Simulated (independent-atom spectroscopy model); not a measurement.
## Electron backscattering and penetration of Na₂Ca₂C₃O₉

Material: Na₂Ca₂C₃O₉, density 2.621 g/cm³ (from a cell in the Crystallography Open Database). Simulated by single-scattering Monte Carlo in a thick homogeneous target (6000 tracks per energy, so values carry statistical noise): Dirac partial-wave elastic cross sections of free atoms and continuous slowing down by the Joy-Luo formula, without straggling or secondary electrons. Tracks are followed down to 3 % of the beam energy or 100 eV, whichever is larger.

Beam tilt 60° from the normal.

```tsv
beam (keV)	backscatter coefficient	mean exit energy / beam energy	depth holding 99 % of tracks (nm)	median deposition depth (nm)	radius holding 90 % of exits (nm)
2	0.33	0.67	59	15	45
25	0.34	0.69	4300	1200	3300
50	0.33	0.69	14000	4000	11000
```

Run: 1.8 s of CPU time on 1 thread of Intel(R) Xeon(R) Processor @ 2.60GHz (shared host), peak memory 0.87 GiB.
